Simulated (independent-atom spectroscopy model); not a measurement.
**Microprobe k-ratios of YNbO₄**

Material: YNbO₄, density 5.502 g/cm³ (from a cell in the Crystallography Open Database). Simulated microprobe data: single-scattering Monte Carlo (8000 tracks, Dirac elastic cross sections, Joy-Luo stopping), k-ratios against notional pure-element standards, absorption on the way out, no fluorescence or Coster-Kronig feeding. H to Be give no line. Absorption of lines under 1 keV comes from tables that are poor there, so their k-ratios are uncertain by tens of per cent; lines near an edge of the matrix are ill-defined too.

Beam 5 keV at normal incidence, take-off angle 40°.

| line | mass share (%) | k-ratio | k / mass fraction | escaping fraction | mean depth (nm) |
| --- | --- | --- | --- | --- | --- |
| Y Lα | 36.2 | 0.314 | 0.87 | 0.97 | 42 |
| Nb Lα | 37.8 | 0.318 | 0.84 | 0.95 | 39 |
| O Kα | 26.0 | 0.222 | 0.85 | 0.61 | 55 |

Run: 0.26 s of CPU time on 1 thread of Intel(R) Xeon(R) Processor @ 2.60GHz (shared host), peak memory 0.87 GiB. The time includes the standards where they had not yet been cached.
